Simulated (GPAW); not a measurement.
# PtS2 (P-3m1) in GPAW: settings compared

Aim: see how the results for PtS2 move with the level of theory and the settings. Levels: PBEsol+D4, RPBE+D3(BJ). Tasks: relaxation of cell and atoms.

All numbers are computed with GPAW 26.7.0; they aren't measurements. Logs are shortened: lines on timing, memory, paths and dates and some standing lists are left out, and cuts for length are marked. The log counts tension as positive stress, the text compression.

## 1. The crystal as given

The structure is trigonal, space group P-3m1 (No. 164). The conventional cell has a = 3.543 Å, b = 3.543 Å, c = 5.039 Å, α = 90.00°, β = 90.00°, γ = 120.00°. Pt (site symmetry -3m) is surrounded by 6 S at 2.34 Å. S (site symmetry 3m) has 3 Pt at 2.34 Å as nearest neighbours.

## 2. Relaxation of cell and atoms, PBEsol+D4

Input file run.py:

```python
from ase.calculators.mixing import SumCalculator
from ase.filters import FrechetCellFilter
from ase.io import read, write
from ase.optimize import BFGS
from dftd4.ase import DFTD4
from gpaw import GPAW, PW, setup_paths

setup_paths.insert(0, '.')

atoms = read('PtS2.xyz')

calc = GPAW(mode=PW(600),
            xc='PBEsol',
            kpts={'size': (9, 9, 5), 'gamma': True},
            occupations={'name': 'fermi-dirac', 'width': 0.05},
            nbands=26,
            convergence={'density': 1e-05, 'forces': 0.0001},
            maxiter=150,
            txt='gpaw.txt')
atoms.calc = SumCalculator([calc, DFTD4(method='pbesol')])
opt = BFGS(FrechetCellFilter(atoms), trajectory='relax.traj', logfile='-')
done = opt.run(fmax=0.02, steps=60)
calc.write('gs.gpw')
write('result.traj', atoms)
print('Converged:', done)
print('Cell:', atoms.cell.cellpar().round(4))
print('Volume:', round(atoms.get_volume(), 4))
print(atoms.get_scaled_positions().round(5))
```

Input file PtS2.xyz:

```xyz
3
Lattice="3.5432000000 0.0000000000 0.0000000000 -1.7716000000 3.0685012107 0.0000000000 0.0000000000 0.0000000000 5.0388000000" Properties=species:S:1:pos:R:3 pbc="T T T"
Pt     0.0000000000      0.0000000000      0.0000000000
S      1.7716000002      1.0228337368      3.8949924000
S     -0.0000000002      2.0456674739      1.1438076000
```

Potentials or basis: PAW data sets generated in the run's folder for this functional, pw.

Command:

```sh
$ gpaw-setup -f PBEsol Pt S
$ OMP_NUM_THREADS=1 python run.py
```

gpaw.txt:

```text
__  _  _
 | _ |_)|_||  |
 |__||  | ||/\| - 26.7.0

Input parameters:
  mode=PW(ecut=600.0),
  convergence={'density': 1e-05, 'forces': 0.0001},
  kpts=MonkhorstPack(size=(9, 9, 5), gamma=True),
  maxiter=150,
  nbands=26,
  occupations=Occupations(name='fermi-dirac', width=0.05),
  xc=XC(name='PBEsol')

Diagonalizing LCAO Hamiltonian
Converting LCAO to pw mode

            S

         S

       Pt

Atoms  # Å, Bohr magnetons
|   | symbol |         x |        y |        z |    initial magnetic moments |
|---|--------|-----------|----------|----------|-----------------------------|
| 0 |     Pt |  0.000000 | 0.000000 | 0.000000 | ( 0.0000,  0.0000,  0.0000) |
| 1 |      S |  1.771600 | 1.022834 | 3.894992 | ( 0.0000,  0.0000,  0.0000) |
| 2 |      S | -0.000000 | 2.045667 | 1.143808 | ( 0.0000,  0.0000,  0.0000) |

Unit cell  # Å
| periodic |         x |        y |        z |  lengths |     angles |
|----------|-----------|----------|----------|----------|------------|
|      yes |  3.543200 | 0.000000 | 0.000000 | 3.543200 |  90.000000 |
|      yes | -1.771600 | 3.068501 | 0.000000 | 3.543200 |  90.000000 |
|      yes |  0.000000 | 0.000000 | 5.038800 | 5.038800 | 120.000000 |

Number of symmetries: 12
Symmetry operations  # r_c * U_cc + t_c -> r_c
|    | kind |            matrix            |
|----|------|------------------------------|
|  0 |  σ   |  1, 1, 0,  0,-1, 0,  0, 0, 1 |
|  1 |  S6  |  1, 1, 0, -1, 0, 0,  0, 0,-1 |
|  2 |  E   |  1, 0, 0,  0, 1, 0,  0, 0, 1 |
|  3 |  C2  |  1, 0, 0, -1,-1, 0,  0, 0,-1 |
|  4 |  C2  |  0, 1, 0,  1, 0, 0,  0, 0,-1 |
|  5 |  C3  |  0, 1, 0, -1,-1, 0,  0, 0, 1 |
|  6 |  S6  |  0,-1, 0,  1, 1, 0,  0, 0,-1 |
|  7 |  σ   |  0,-1, 0, -1, 0, 0,  0, 0, 1 |
|  8 |  σ   | -1, 0, 0,  1, 1, 0,  0, 0, 1 |
[... 222 lines left out ...]
       Pt

Atoms  # Å, Bohr magnetons
|   | symbol |         x |        y |         z |    initial magnetic moments |
|---|--------|-----------|----------|-----------|-----------------------------|
| 0 |     Pt | -0.000000 | 0.000000 | -0.000000 | ( 0.0000,  0.0000,  0.0000) |
| 1 |      S |  1.775978 | 1.025361 |  3.888815 | ( 0.0000,  0.0000,  0.0000) |
| 2 |      S | -0.000000 | 2.050723 |  1.160088 | ( 0.0000,  0.0000,  0.0000) |

Unit cell  # Å
| periodic |         x |        y |         z |  lengths |     angles |
|----------|-----------|----------|-----------|----------|------------|
|      yes |  3.551956 | 0.000000 | -0.000000 | 3.551956 |  90.000000 |
|      yes | -1.775978 | 3.076084 |  0.000000 | 3.551956 |  90.000000 |
|      yes | -0.000000 | 0.000000 |  5.048903 | 5.048903 | 120.000000 |
[... 235 lines left out ...]
       Pt

Atoms  # Å, Bohr magnetons
|   | symbol |         x |         y |         z |    initial magnetic moments |
|---|--------|-----------|-----------|-----------|-----------------------------|
| 0 |     Pt | -0.000000 | -0.000000 | -0.000000 | ( 0.0000,  0.0000,  0.0000) |
| 1 |      S |  1.781719 |  1.028676 |  3.871800 | ( 0.0000,  0.0000,  0.0000) |
| 2 |      S |  0.000000 |  2.057351 |  1.190870 | ( 0.0000,  0.0000,  0.0000) |

Unit cell  # Å
| periodic |         x |        y |         z |  lengths |     angles |
|----------|-----------|----------|-----------|----------|------------|
|      yes |  3.563437 | 0.000000 | -0.000000 | 3.563437 |  90.000000 |
|      yes | -1.781719 | 3.086027 |  0.000000 | 3.563437 |  90.000000 |
|      yes | -0.000000 | 0.000000 |  5.062671 | 5.062671 | 120.000000 |
[... 235 lines left out ...]
       Pt

Atoms  # Å, Bohr magnetons
|   | symbol |        x |         y |         z |    initial magnetic moments |
|---|--------|----------|-----------|-----------|-----------------------------|
| 0 |     Pt | 0.000000 | -0.000000 | -0.000000 | ( 0.0000,  0.0000,  0.0000) |
| 1 |      S | 1.780813 |  1.028153 |  3.862706 | ( 0.0000,  0.0000,  0.0000) |
| 2 |      S | 0.000000 |  2.056306 |  1.197258 | ( 0.0000,  0.0000,  0.0000) |

Unit cell  # Å
| periodic |         x |        y |         z |  lengths |     angles |
|----------|-----------|----------|-----------|----------|------------|
|      yes |  3.561626 | 0.000000 | -0.000000 | 3.561626 |  90.000000 |
|      yes | -1.780813 | 3.084458 |  0.000000 | 3.561626 |  90.000000 |
|      yes | -0.000000 | 0.000000 |  5.059964 | 5.059964 | 120.000000 |
[... 222 lines left out ...]
Forces  # eV/Ang
|        x |        y |        z |
|----------|----------|----------|
| -0.00000 | -0.00000 |  0.00000 |  # Pt   0
|  0.00000 | -0.00000 | -0.10840 |  # S    1
| -0.00000 |  0.00000 |  0.10840 |  # S    2

Diagonalizing LCAO Hamiltonian
Converting LCAO to pw mode

            S

         S

       Pt
[... 242 lines left out ...]
       Pt

Atoms  # Å, Bohr magnetons
|   | symbol |         x |         y |        z |    initial magnetic moments |
|---|--------|-----------|-----------|----------|-----------------------------|
| 0 |     Pt | -0.000000 | -0.000000 | 0.000000 | ( 0.0000,  0.0000,  0.0000) |
| 1 |      S |  1.763359 |  1.018078 | 3.765814 | ( 0.0000,  0.0000,  0.0000) |
| 2 |      S |  0.000002 |  2.036152 | 1.235078 | ( 0.0000,  0.0000,  0.0000) |

Unit cell  # Å
| periodic |         x |         y |         z |  lengths |     angles |
|----------|-----------|-----------|-----------|----------|------------|
|      yes |  3.526724 | -0.000002 |  0.000000 | 3.526724 |  90.000006 |
|      yes | -1.763364 |  3.054232 | -0.000000 | 3.526724 |  89.999994 |
|      yes |  0.000000 | -0.000000 |  5.000893 | 5.000893 | 120.000061 |
[... 1672 lines left out ...]
       Pt

Atoms  # Å, Bohr magnetons
|   | symbol |         x |        y |        z |    initial magnetic moments |
|---|--------|-----------|----------|----------|-----------------------------|
| 0 |     Pt | -0.000000 | 0.000000 | 0.000000 | ( 0.0000,  0.0000,  0.0000) |
| 1 |      S |  1.784821 | 1.030579 | 3.288441 | ( 0.0000,  0.0000,  0.0000) |
| 2 |      S |  0.000012 | 2.061039 | 1.184286 | ( 0.0000,  0.0000,  0.0000) |

Unit cell  # Å
| periodic |         x |         y |         z |  lengths |     angles |
|----------|-----------|-----------|-----------|----------|------------|
|      yes |  3.569882 | -0.000027 | -0.000058 | 3.569882 |  89.997983 |
|      yes | -1.784964 |  3.091595 |  0.000058 | 3.569882 |  90.002017 |
|      yes | -0.000084 |  0.000049 |  4.472727 | 4.472727 | 120.000852 |
[... 222 lines left out ...]
       Pt

Atoms  # Å, Bohr magnetons
|   | symbol |         x |         y |        z |    initial magnetic moments |
|---|--------|-----------|-----------|----------|-----------------------------|
| 0 |     Pt | -0.000000 | -0.000000 | 0.000000 | ( 0.0000,  0.0000,  0.0000) |
| 1 |      S |  1.783644 |  1.029896 | 3.268755 | ( 0.0000,  0.0000,  0.0000) |
| 2 |      S |  0.000011 |  2.059677 | 1.191365 | ( 0.0000,  0.0000,  0.0000) |

Unit cell  # Å
| periodic |         x |         y |         z |  lengths |     angles |
|----------|-----------|-----------|-----------|----------|------------|
|      yes |  3.567522 | -0.000026 | -0.000058 | 3.567522 |  89.998010 |
|      yes | -1.783784 |  3.089551 |  0.000058 | 3.567522 |  90.001990 |
|      yes | -0.000083 |  0.000048 |  4.460120 | 4.460120 | 120.000848 |
[... 210 lines left out ...]
Forces  # eV/Ang
|        x |        y |        z |
|----------|----------|----------|
|  0.00000 |  0.00000 |  0.00000 |  # Pt   0
|  0.00013 | -0.00008 | -0.00474 |  # S    1
| -0.00013 |  0.00008 |  0.00474 |  # S    2

# Writing to gs.gpw (mode='')
```

stdout:

```text
Step          Energy          fmax
BFGS:    0      -17.927824        0.977139
BFGS:    1      -17.958550        0.680153
BFGS:    2      -17.982849        0.194566
BFGS:    3      -17.985891        0.234120
BFGS:    4      -17.997340        0.374176
BFGS:    5      -18.003983        0.384201
BFGS:    6      -18.008112        0.310694
BFGS:    7      -18.010875        0.234633
BFGS:    8      -18.016374        0.338756
BFGS:    9      -18.027523        0.479265
BFGS:   10      -18.043694        0.532591
BFGS:   11      -18.055821        0.319507
BFGS:   12      -18.063950        0.087679
BFGS:   13      -18.064498        0.014528
Converged: True
Cell: [  3.5675   3.5675   4.4601  89.998   90.002  120.0008]
Volume: 49.1594
[[0.      0.      0.     ]
 [0.66666 0.33334 0.73289]
 [0.33334 0.66666 0.26711]]
```

It took 15 min on 1 thread of Arm Neoverse V2, shared host; peak memory 0.64 GiB.

What came out:

```
Free energy                            : -18.0659 eV
Relaxed volume                         : 16.39 Å³/atom
Relaxed cell                           : a = 3.568 Å, b = 3.568 Å, c = 4.460 Å, α = 90.00°, β = 90.00°, γ = 120.00°
Space group after relaxing (to 0.05 Å) : P-3m1 (No. 164)
Energy gained by relaxing              : 45.6 meV/atom
Ionic steps                            : 14
Pressure after relaxing                : 0.0 GPa
Largest force after relaxing           : 0.007 eV/Å
Band gap on the k mesh                 : none (metal or under the smearing width)
Dispersion energy per atom             : -0.280 eV
```

Forces in eV/Å, atoms in the order of the input:
```
Pt   0.000  0.000  0.000
S    0.000  0.000 -0.007
S    0.000  0.000  0.007
```

The path:
| step | energy change (eV) | largest force (eV/Å) | pressure (GPa) | volume (Å³) |
| --- | --- | --- | --- | --- |
| 1 | 0.0000 | 0.9771 | 4.26 | 54.78 |
| 2 | -0.0307 | 0.6788 | 1.94 | 55.16 |
| 3 | -0.0550 | 0.1855 | -1.65 | 55.67 |
| 4 | -0.0581 | 0.1164 | -1.97 | 55.59 |
| 5 | -0.0695 | 0.0865 | -2.30 | 54.77 |
| 6 | -0.0762 | 0.1316 | -1.56 | 53.87 |
| 7 | -0.0803 | 0.0734 | -0.30 | 53.05 |
| 8 | -0.0831 | 0.0040 | 0.57 | 52.61 |
| 9 | -0.0885 | 0.1253 | 1.73 | 51.92 |
| 10 | -0.0997 | 0.2834 | 3.18 | 50.69 |
| 11 | -0.1159 | 0.3938 | 4.31 | 48.93 |
| 12 | -0.1280 | 0.3013 | 2.89 | 48.69 |
| 13 | -0.1361 | 0.0988 | 0.24 | 49.36 |
| 14 | -0.1367 | 0.0071 | 0.03 | 49.16 |

Final structure:
```xyz
3
Lattice="3.5675 0.0000 -0.0001 -1.7838 3.0896 0.0001 -0.0001 0.0000 4.4601" Properties=species:S:1:pos:R:3 pbc="T T T"
Pt    0.0000    0.0000    0.0000
S     1.7836    1.0299    3.2688
S     0.0000    2.0597    1.1914
```

Caveat: the real-space grid changes only in steps as the cell moves; the volume moved by -10 % from the deposited cell, more than functionals usually miss; pairwise dispersion overbinds metals, which lowers pressure and volume. The run has no spin-orbit coupling, so splittings on Pt are missing.

## 3. Relaxation of cell and atoms, RPBE+D3(BJ)

Edit run.py of step 2 so:

```diff
@@ -4,6 +4,4 @@
 from ase.optimize import BFGS
-from dftd4.ase import DFTD4
-from gpaw import GPAW, PW, setup_paths
-
-setup_paths.insert(0, '.')
+from dftd3.ase import DFTD3
+from gpaw import GPAW, PW
 
@@ -12,3 +10,3 @@
 calc = GPAW(mode=PW(600),
-            xc='PBEsol',
+            xc='RPBE',
             kpts={'size': (9, 9, 5), 'gamma': True},
@@ -19,5 +17,5 @@
             txt='gpaw.txt')
-atoms.calc = SumCalculator([calc, DFTD4(method='pbesol')])
+atoms.calc = SumCalculator([calc, DFTD3(method='rpbe', damping='d3bj')])
 opt = BFGS(FrechetCellFilter(atoms), trajectory='relax.traj', logfile='-')
-done = opt.run(fmax=0.02, steps=60)
+done = opt.run(fmax=0.02, steps=100)
 calc.write('gs.gpw')
```

PtS2.xyz is that of step 2.

Potentials or basis: the program's PAW data sets (release 1.2.1) made for this functional, pw.

Command:

```sh
$ OMP_NUM_THREADS=1 python run.py
```

It took 6.2 min on 1 thread of Arm Neoverse V2, shared host; peak memory 0.32 GiB.

It converged, with:

| Item | Value |
| --- | --- |
| Free energy | -20.0753 eV |
| Relaxed volume | 14.17 Å³/atom |
| Relaxed cell | a = 3.482 Å, b = 3.482 Å, c = 4.048 Å, α = 90.00°, β = 90.00°, γ = 120.00° |
| Space group after relaxing (to 0.05 Å) | P-3m1 (No. 164) |
| Energy gained by relaxing | 225.2 meV/atom |
| Ionic steps | 13 |
| Pressure after relaxing | 0.0 GPa |
| Band gap on the k mesh | none (metal or under the smearing width) |
| Dispersion energy per atom | -2.309 eV |

Step by step:
```tsv
step	energy change (eV)	largest force (eV/Å)	pressure (GPa)	volume (Å³)
1	0.0000	0.9594	-2.47	54.78
2	-0.0295	0.8320	-3.09	54.56
3	-0.2103	0.3115	-7.48	51.31
4	-0.2427	0.3199	-6.42	50.12
5	-0.3095	0.0344	0.50	46.35
6	-0.3292	0.1901	1.87	45.95
7	-0.4573	0.9382	8.14	43.54
8	-0.5572	1.1253	11.60	41.56
9	-0.6322	0.8899	6.03	41.91
10	-0.6605	0.4842	3.76	42.01
11	-0.6742	0.0298	-1.04	42.93
12	-0.6750	0.0499	0.22	42.37
13	-0.6756	0.0010	0.00	42.52
```

Final structure:
```yaml
crystal:
  lattice:
    - [3.48243, 0.00000, 0.00000]
    - [-1.74121, 3.01587, 0.00000]
    - [0.00000, 0.00000, 4.04847]
  atoms:
    - { symbol: Pt, position: [0.00000, 0.00000, 0.00000] }
    - { symbol: S, position: [0.66667, 0.33333, 0.70384] }
    - { symbol: S, position: [0.33333, 0.66667, 0.29616] }
```

Levels at points of the mesh, in eV from the Fermi level:
| k point | band 10 | band 11 | band 12 | band 13 | band 14 | band 15 | band 16 | band 17 | band 18 | band 19 |
| --- | --- | --- | --- | --- | --- | --- | --- | --- | --- | --- |
| (0.00, 0.00, 0.00) | -4.34 | -2.44 | -1.42 | -1.42 | 0.27 | 0.27 | 0.60 | 3.16 | 6.30 | 7.22 |

Caveat: the real-space grid changes only in steps as the cell moves; the volume moved by over 15 % at a fixed basis, so the end points are rough; the volume moved by -22 % from the deposited cell, more than functionals usually miss; pairwise dispersion overbinds metals, which lowers pressure and volume. Spin-orbit coupling is left out, which matters for the levels of Pt.
